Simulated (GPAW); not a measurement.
# ZrO2 (Fm-3m) in GPAW: settings compared

Aim: see how the results for ZrO2 move with the level of theory and the settings. Levels: PBE, PBEsol+D3(BJ). Tasks: dielectric tensor, phonons, G0W0 quasiparticle levels.

All numbers are computed with GPAW 26.7.0; they aren't measurements. Logs are shortened: lines on timing, memory, paths and dates and some standing lists are left out, and cuts for length are marked. The log counts tension as positive stress, the text compression.

## (1) The structure

The structure is cubic, space group Fm-3m (No. 225). Conventional cell: a = 5.090 Å, b = 5.090 Å, c = 5.090 Å, α = 90.00°, β = 90.00°, γ = 90.00°. Zr (site symmetry m-3m) is surrounded by 8 O at 2.20 Å. O (site symmetry -43m) has 4 Zr at 2.20 Å as nearest neighbours.

Measurements of this composition are mostly on another form, of space group No. 14.

## (2) Dielectric tensor, PBE

Contents of run.py:

```python
import numpy as np
from ase import Atoms
from ase.dft.bandgap import bandgap
from ase.io import write
from gpaw import GPAW, PW
from gpaw.response.df import DielectricFunction

atoms = Atoms(['Zr', 'O', 'O'],
              cell=[[0.0, 2.5450727058, 2.5450727058],
                    [2.5450727058, 0.0, 2.5450727058],
                    [2.5450727058, 2.5450727058, 0.0]],
              scaled_positions=[[0.0, 0.0, 0.0],
                                [0.75, 0.75, 0.75],
                                [0.25, 0.25, 0.25]],
              pbc=True)

calc = GPAW(mode=PW(600),
            xc='PBE',
            kpts={'size': (7, 7, 7), 'gamma': True},
            occupations={'name': 'fermi-dirac', 'width': 0.001},
            nbands=24,
            convergence={'density': 1e-06},
            maxiter=150,
            txt='gpaw.txt')
atoms.calc = calc
energy = atoms.get_potential_energy()
calc.write('gs.gpw')
write('result.traj', atoms)
print(f'Energy: {energy:.6f} eV')
print('Fermi level:', round(calc.get_fermi_level(), 4), 'eV')
print(f'Gap: {bandgap(calc)[0]:.4f} eV, direct: {bandgap(calc, direct=True)[0]:.4f} eV')

for size in [(16, 16, 16), (23, 23, 23)]:
    name = 'x'.join(str(n) for n in size)
    dense = calc.fixed_density(kpts={'size': size, 'gamma': True},
                               nbands=48, convergence={'bands': 42, 'eigenstates': 1e-7},
                               update_fermi_level=True, txt=f'dense-{name}.txt')
    dense.write(f'{name}.gpw', mode='all')
    df = DielectricFunction(f'{name}.gpw', frequencies=np.array([0.0]), hilbert=False, eta=0.001,
                            ecut=80, nbands=42, intraband=False, txt=f'df-{name}.txt')
    for xc in ['RPA', 'ALDA_X', 'ALDA']:
        for direction in ['x', 'y', 'z', [0, 1, 1], [1, 0, 1], [1, 1, 0]]:
            e0, e = df.get_macroscopic_dielectric_constant(xc=xc, direction=direction)
            print(f'{name} {xc} {direction}: {e0:.4f} without, {e:.4f} with local fields')
```

Potentials or basis: GPAW PAW data sets (gpaw-data 1.2.1), pw.

On the command line:

```sh
$ OMP_NUM_THREADS=1 python run.py
```

gpaw.txt:

```text
__  _  _
 | _ |_)|_||  |
 |__||  | ||/\| - 26.7.0

Input parameters:
  mode=PW(ecut=600.0),
  convergence={'density': 1e-06},
  kpts=MonkhorstPack(size=(7, 7, 7), gamma=True),
  maxiter=150,
  nbands=24,
  occupations=Occupations(name='fermi-dirac', width=0.001),
  xc=XC(name='PBE')

Diagonalizing LCAO Hamiltonian
Converting LCAO to pw mode

                   O

           O

       Zr

Atoms  # Å, Bohr magnetons
|   | symbol |        x |        y |        z |    initial magnetic moments |
|---|--------|----------|----------|----------|-----------------------------|
| 0 |     Zr | 0.000000 | 0.000000 | 0.000000 | ( 0.0000,  0.0000,  0.0000) |
| 1 |      O | 3.817609 | 3.817609 | 3.817609 | ( 0.0000,  0.0000,  0.0000) |
| 2 |      O | 1.272536 | 1.272536 | 1.272536 | ( 0.0000,  0.0000,  0.0000) |

Unit cell  # Å
| periodic |        x |        y |        z |  lengths |    angles |
|----------|----------|----------|----------|----------|-----------|
|      yes | 0.000000 | 2.545073 | 2.545073 | 3.599276 | 60.000000 |
|      yes | 2.545073 | 0.000000 | 2.545073 | 3.599276 | 60.000000 |
|      yes | 2.545073 | 2.545073 | 0.000000 | 3.599276 | 60.000000 |

Number of symmetries: 48
Symmetry operations  # r_c * U_cc + t_c -> r_c
|    | kind |            matrix            |
|----|------|------------------------------|
|  0 |  σ   |  1, 0, 0,  1, 0,-1,  1,-1, 0 |
|  1 |  C2  |  1, 0, 0,  1,-1, 0,  1, 0,-1 |
|  2 |  E   |  1, 0, 0,  0, 1, 0,  0, 0, 1 |
|  3 |  σ   |  1, 0, 0,  0, 0, 1,  0, 1, 0 |
|  4 |  C4  |  1, 0,-1,  1, 0, 0,  1,-1, 0 |
|  5 |  S6  |  1, 0,-1,  1,-1, 0,  1, 0, 0 |
|  6 |  σ   |  1, 0,-1,  0, 1,-1,  0, 0,-1 |
|  7 |  C3  |  1, 0,-1,  0, 0,-1,  0, 1,-1 |
|  8 |  S6  |  1,-1, 0,  1, 0, 0,  1, 0,-1 |
|  9 |  C4  |  1,-1, 0,  1, 0,-1,  1, 0, 0 |
| 10 |  C3  |  1,-1, 0,  0,-1, 1,  0,-1, 0 |
| 11 |  σ   |  1,-1, 0,  0,-1, 0,  0,-1, 1 |
| 12 |  σ   |  0, 1, 0,  1, 0, 0,  0, 0, 1 |
| 13 |  C4  |  0, 1, 0,  0, 1,-1, -1, 1, 0 |
| 14 |  C3  |  0, 1, 0,  0, 0, 1,  1, 0, 0 |
| 15 |  S6  |  0, 1, 0, -1, 1, 0,  0, 1,-1 |
| 16 |  C2  |  0, 1,-1,  1, 0,-1,  0, 0,-1 |
| 17 |  σ   |  0, 1,-1,  0, 1, 0, -1, 1, 0 |
| 18 |  S4  |  0, 1,-1,  0, 0,-1,  1, 0,-1 |
| 19 |  C4  |  0, 1,-1, -1, 1, 0,  0, 1, 0 |
| 20 |  C3  |  0, 0, 1,  1, 0, 0,  0, 1, 0 |
| 21 |  σ   |  0, 0, 1,  0, 1, 0,  1, 0, 0 |
| 22 |  S6  |  0, 0, 1,  0,-1, 1, -1, 0, 1 |
| 23 |  C4  |  0, 0, 1, -1, 0, 1,  0,-1, 1 |
| 24 |  S4  |  0, 0,-1,  1, 0,-1,  0, 1,-1 |
| 25 |  C3  |  0, 0,-1,  0, 1,-1,  1, 0,-1 |
| 26 |  C2  |  0, 0,-1,  0,-1, 0, -1, 0, 0 |
| 27 |  S6  |  0, 0,-1, -1, 0, 0,  0,-1, 0 |
| 28 |  S4  |  0,-1, 1,  1,-1, 0,  0,-1, 0 |
| 29 |  C4  |  0,-1, 1,  0, 0, 1, -1, 0, 1 |
| 30 |  C2  |  0,-1, 1,  0,-1, 0,  1,-1, 0 |
| 31 |  σ   |  0,-1, 1, -1, 0, 1,  0, 0, 1 |
| 32 |  C3  |  0,-1, 0,  1,-1, 0,  0,-1, 1 |
| 33 |  S6  |  0,-1, 0,  0, 0,-1, -1, 0, 0 |
| 34 |  S4  |  0,-1, 0,  0,-1, 1,  1,-1, 0 |
| 35 |  C2  |  0,-1, 0, -1, 0, 0,  0, 0,-1 |
| 36 |  C2  | -1, 1, 0,  0, 1, 0,  0, 1,-1 |
| 37 |  S6  | -1, 1, 0,  0, 1,-1,  0, 1, 0 |
| 38 |  S4  | -1, 1, 0, -1, 0, 1, -1, 0, 0 |
| 39 |  C3  | -1, 1, 0, -1, 0, 0, -1, 0, 1 |
| 40 |  S6  | -1, 0, 1,  0, 0, 1,  0,-1, 1 |
| 41 |  C2  | -1, 0, 1,  0,-1, 1,  0, 0, 1 |
| 42 |  C3  | -1, 0, 1, -1, 1, 0, -1, 0, 0 |
| 43 |  S4  | -1, 0, 1, -1, 0, 0, -1, 1, 0 |
| 44 |  C2  | -1, 0, 0,  0, 0,-1,  0,-1, 0 |
| 45 |  i   | -1, 0, 0,  0,-1, 0,  0, 0,-1 |
| 46 |  σ   | -1, 0, 0, -1, 1, 0, -1, 0, 1 |
| 47 |  C2  | -1, 0, 0, -1, 0, 1, -1, 1, 0 |

BZ-sampling:
  Number of BZ points: 343
  Number of IBZ points: 20

  Monkhorst-Pack size: [7, 7, 7]
  Monkhorst-Pack shift: [0, 0, 0]

K-points  # in reciprocal-cell coordinates
|     |                                coordinates |     weight |
|-----|--------------------------------------------|------------|
|   0 | (  0.00000000,   0.00000000,   0.00000000) | 0.00291545 |
|   1 | (  0.14285714,   0.14285714,   0.00000000) | 0.01749271 |
|   2 | (  0.14285714,   0.14285714,   0.14285714) | 0.02332362 |
|   3 | (  0.28571429,   0.14285714,   0.14285714) | 0.03498542 |
|   4 | (  0.28571429,   0.28571429,   0.00000000) | 0.01749271 |
|   5 | (  0.28571429,   0.28571429,   0.14285714) | 0.06997085 |
|   6 | (  0.28571429,   0.28571429,   0.28571429) | 0.02332362 |
|   7 | (  0.42857143,  -0.28571429,  -0.28571429) | 0.03498542 |
|   8 | (  0.42857143,   0.28571429,  -0.42857143) | 0.13994169 |
|   9 | (  0.42857143,   0.28571429,  -0.28571429) | 0.06997085 |
| ... |                                            |            |
|  19 | (  0.42857143,   0.42857143,   0.42857143) | 0.02332362 |

Plane wave coefficients: 1117
Cutoff: 600.0 eV

Spin-components: 1 (collinear spins)
Bands:           24
Projectors:      16
Spin-degeneracy: 2
Datatype:        complex128

Parallelization:
  kpt:    1
  domain: 1
  band:   1

Density:
  Valence electrons: 24.0
  Components: 1
  Grid points: [21 21 21]
  Charge: 0.0  # |e|

Potential:
  Grid points: [21 21 21]

species:
  Zr:
    name:    Zirconium
    Z:       40.0
    valence: 12
    core:    28
    charge:  0.0  # [|e|]
    compensation charges:
      type: gauss
      rc: 0.40  # [Å]
      lmax: 2
    cutoffs:
      filter: 2.39  # [Å]
      core: 1.59  # [Å]
    projectors
    | kind |    occ | energy [eV] | rcut [Å] |
    |------|--------|-------------|----------|
    |   4s |  2.000 |     -54.478 |    1.323 |
    |   5s |  2.000 |      -4.438 |    1.323 |
    |   4p |  6.000 |     -32.467 |    1.334 |
    |   5p |  0.000 |      -1.470 |    1.334 |
    |   4d |  2.000 |      -3.600 |    1.244 |
    |    d |        |      23.611 |    1.244 |

    Using partial waves for Zr as LCAO basis

  O:
    name:    Oxygen
    Z:       8.0
    valence: 6
    core:    2
    charge:  0.0  # [|e|]
    compensation charges:
      type: gauss
      rc: 0.21  # [Å]
      lmax: 2
    cutoffs:
      filter: 1.17  # [Å]
      core: 0.83  # [Å]
    projectors
    | kind |    occ | energy [eV] | rcut [Å] |
    |------|--------|-------------|----------|
    |   2s |  2.000 |     -23.961 |    0.688 |
    |   2p |  4.000 |      -9.029 |    0.598 |
    |    s |        |       3.251 |    0.688 |
    |    p |        |      18.182 |    0.598 |
    |    d |        |       0.000 |    0.619 |

    Using partial waves for O as LCAO basis

Reference energy: -101975.275837  # eV

eigensolver:
  PPCG
  Converge bands: occupied
  niter=2

density mixing:
  MSR1-Mixer
  Pratt-step length: 0.05
  Maximum mixing coefficient: 0.75
  Old densities: 10
  SVD Regularization: 0.005
  Good broyden scale: 1.0
  Trust region scale: 1.0
  Backstep threshold: 4.0
  History deletion threshold: 6.0
  Fourier metric: weight=20.0, sigma=0.015

occupation numbers:
  Fermi-Dirac:
    width: 0.0010  # eV

poisson solver:
  ecut: 4800.0  # eV

xc functional:
  name: PBE with 2 nearest neighbor stencil

convergence criteria:
- Maximum integral of absolute [dens]ity change: 1e-06 electrons / valence electron
- Maximum [total energy] change in last 3 cyles: 0.0005 eV / valence electron
- Maximum integral of absolute [eigenst]ate change: 4e-08 eV^2 / valence electron
maximum number of iterations: 150

SCF iterations
|iter     | |      energy | eigst |  dens |
|---------|-|-------------|-------|-------|
|iter:   1| |  -31.899775 | -0.03 |       |
|iter:   2| |  -30.741734 | -1.71 | -0.80 |
|iter:   3| |  -27.842539 | -0.89 | -0.86 |
|iter:   4| |  -27.829223 | -2.59 | -1.45 |
|iter:   5| |  -27.838436 | -2.93 | -1.70 |
|iter:   6| |  -27.837671c| -4.27 | -2.69 |
|iter:   7| |  -27.837699c| -5.78 | -3.31 |
|iter:   8| |  -27.837706c| -6.42 | -3.67 |
|iter:   9| |  -27.837706c| -8.13c| -4.65 |
|iter:  10| |  -27.837706c| -8.51c| -5.34 |
|iter:  11| |  -27.837706c| -9.65c| -6.35c|

Converged in 11 steps
Energy contributions relative to reference atoms: (reference = -101975.275837)

Energy contributions:
  Kinetic:          23.346398
  Coulomb:         -27.078529
  Zero:              0.467892
  External:          0.000000
  Xc:              -24.573468
  Entropy:          -0.000000
  Spinorbit:         0.000000
  ----------------------------
  Free energy:     -27.837706
  Extrapolated:    -27.837706

dipole moment: (-18.609663, -18.609663, -18.609663)  # |e|*Ang

Fermi level: 8.738
Eigenvalues  # (at kpt = [0.000, 0.000, 0.000])
| band index |      eig [eV] | occ [0-2] |
|------------|---------------|-----------|
|          0 |       -39.957 |     2.000 |
|        ... |               |           |
|          4 |       -10.033 |     2.000 |
|          5 |        -7.475 |     2.000 |
|          6 |         2.933 |     2.000 |
|          7 |         2.933 |     2.000 |
|          8 |         2.933 |     2.000 |
|          9 |         7.627 |     2.000 |
|         10 |         7.627 |     2.000 |
|         11 |         7.627 |     2.000 |
|         12 |        11.504 |     0.000 |
|         13 |        11.504 |     0.000 |
|         14 |        14.738 |     0.000 |
|         15 |        17.503 |     0.000 |
|         16 |        17.503 |     0.000 |
|         17 |        17.503 |     0.000 |
|         18 |        22.533 |     0.000 |
|         19 |        22.533 |     0.000 |
|        ... |               |           |
|         23 |        31.882 |     0.000 |

Gap: 3.446 eV
Transition (v -> c):
  (s=0, k=15, n=11, [0.43, 0.43, -0.14]) -> (s=0, k=0, n=12, [0.00, 0.00, 0.00])
Direct/indirect transitions are different
Direct gap: 3.877 eV
Transition at: (s=0, k=0, n=11, [0.00, 0.00, 0.00])
# Writing to gs.gpw (mode='')
```

Run time: 6.3 min. Hardware: 1 thread of AMD EPYC 9R45 (Zen 5), shared host; peak memory 1.2 GiB.

Results:

```yaml
Free_energy: -27.8377 eV
Band_gap_on_the_k_mesh: 3.45 eV, indirect (least direct gap 3.88 eV)
Electronic_dielectric_tensor_diagonal: 5.36
```

Electronic dielectric tensor:
```
5.36 0.00 0.00
0.00 5.36 0.00
0.00 0.00 5.36
```

Caveat: the long-wavelength limit can be off by several per cent where d states take part; an odd mesh through Γ misses points on the zone boundary, where band edges often lie.

(Part 1 of 3 ends here.)
